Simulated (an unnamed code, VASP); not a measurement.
Two plane-wave programs on EuS

INCAR

```
ALGO = Normal ; EDIFF = 1E-7
ENCUT = 520 ; GGA = PE
ISIF = 2 ; ISMEAR = -1
ISPIN = 2 ; LASPH = True
LCHARG = False ; LMAXMIX = 6
LORBIT = 11 ; LREAL = False
LWAVE = False ; MAGMOM = 7 0
NBANDS = 22 ; NELM = 100
PREC = Accurate ; SIGMA = 0.05
```

The input KPOINTS:

```
k-points
0
Gamma
  8 8 8
```

The input POSCAR:

```
EuS
1.0
    0.0000000000      2.9785000000      2.9785000000
    2.9785000000      0.0000000000      2.9785000000
    2.9785000000      2.9785000000      0.0000000000
Eu S
1 1
Direct
    0.0063140000      0.0007660000      0.0036810000
    0.5093810000      0.4883540000      0.5050720000
```

input.yaml

```yaml
crystal:
  lattice:
    - [0.0, 2.9785, 2.9785]
    - [2.9785, 0.0, 2.9785]
    - [2.9785, 2.9785, 0.0]
  atoms:
    - { symbol: Eu, position: [0.006314, 0.000766, 0.003681], spin: 7.0 }
    - { symbol: S, position: [0.509381, 0.488354, 0.505072] }
hamiltonian:
  xc: pbe
  pseudopotentials: { kind: paw }
magnetization:
  spin_polarized: true
kpoints:
  mp_grid: { grid: [8, 8, 8] }
scf:
  occupations: { method: fermi_dirac, width: 0.05 }
output:
  forces: true
  stress: true
  eigenvalues: true
```

Change from the starting cell: atoms moved at random, drawn with an rms of 0.05 Å.

Alike in both runs: task single point; functional PBE; k mesh 8 × 8 × 8; occupations fermi-dirac, width 0.05 eV; collinear spin, ferromagnetic start.

```csv
,VASP,unnamed code
version,VASP 6.6.1,unnamed code
potentials or method,"VASP PAW PBE potentials, release 64 (Eu, S)",unnamed-code PAW
plane-wave cutoff (eV),520,420
valence electrons in the cell,23,23
```

VASP gave:

```
gap on the k mesh at the Fermi level (eV)                     : none
pressure (GPa)                                                : -2.8
rms of the force components (eV/Å)                            : 0.075
net moment per atom (μB)                                      : 3.49
size of the moment on the site where the two differ most (μB) : 6.59
```

Estimate the unnamed code's values.

gap on the k mesh at the Fermi level (eV): none; pressure (GPa): -2.5; rms of the force components (eV/Å): 0.075; net moment per atom (μB): 3.49; size of the moment on the site where the two differ most (μB): 6.75.

Site moments also hang on the region over which each program counts them. Atom by atom the forces differ by 0.000 eV/Å (rms over components). A gap of «none» marks a metal or a gap that the smearing closes. With one functional, cell and mesh, what is left measures potentials, basis and numerics.

Caveats: spin-orbit coupling is left out, which moves the levels of the heavy elements; a cell with one magnetic atom can't hold antiferromagnetic order, which such compounds often take; without U or exact exchange the f levels are misplaced, which can close gaps and shift moments and volumes. The state reached can hang on the start; a lower one may exist.

How long it took:

|  | VASP | unnamed code |
| --- | --- | --- |
| wall time | not given | 63 s |
| run on | 1 core | 1 thread |
| processor | Intel Xeon Platinum 8559C (Emerald Rapids) | Intel Xeon at 2.3 GHz |
| launch command | `mpirun -np 1 vasp_std > vasp.out` | `dft run input.yaml --threads 1 --pin off --max-ram 3584MiB --backend cpu --events-out ev --progress --plain --runs-dir out` |

Each time is that of a single run on a host shared with other jobs, which can slow it. A time includes anything else that the run computed. The unnamed code was a development build.
